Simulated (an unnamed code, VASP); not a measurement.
# Two plane-wave programs on SiNi

```
Si Ni
1.0
    -2.83828    2.83828    2.83828
     2.83828   -2.83828    2.83828
     2.83828    2.83828   -2.83828
Si Ni
4 4
Direct
  0.50000 0.50000 0.50000
  0.00000 0.00000 0.50000
  0.00000 0.50000 0.00000
  0.50000 0.00000 0.00000
  0.00000 0.50000 0.50000
  0.50000 0.00000 0.50000
  0.50000 0.50000 0.00000
  0.00000 0.00000 0.00000
```

Alike in both runs: functional PBE; k mesh 8 × 8 × 8; occupations gaussian, width 0.1 eV; no spin polarisation.

The unnamed code relaxed the structure, and its values are those at the end. VASP's run is a single point on that final structure, the one shown.

|  | VASP | unnamed code |
| --- | --- | --- |
| version | VASP 6.6.1 | unnamed code |
| potentials or method | VASP PAW PBE potentials, release 64 (Si, Ni) | scalar-relativistic, plane waves, PAW |
| plane-wave cutoff (eV) | 520 | 420 |
| valence electrons in the cell | 56 | 88 |

|  | VASP | unnamed code | unnamed code less VASP |
| --- | --- | --- | --- |
| gap on the k mesh at the Fermi level (eV) | none | none | - |
| pressure (GPa) | 0.1 | 0.0 | -0.08 |

A gap of «none» marks a metal or a gap that the smearing closes. The two sets of potentials don't hold the same shells in valence.

Spin polarisation is off, so any magnetic state and its effect on volume and gap are missing.

How long it took:

- unnamed code: 23 s of wall time on 1 thread of an Intel Xeon Platinum 8488C (Sapphire Rapids), started by `dft run input.yaml --threads 1 --pin off --max-ram 2560MiB --backend cpu --events-out ev --progress --plain --runs-dir out`.

Each time is that of a single run on a host shared with other jobs, which can slow it. The unnamed code's time covers its whole relaxation, of 4 steps. The unnamed code was a development build. These times show the scale of the cost.
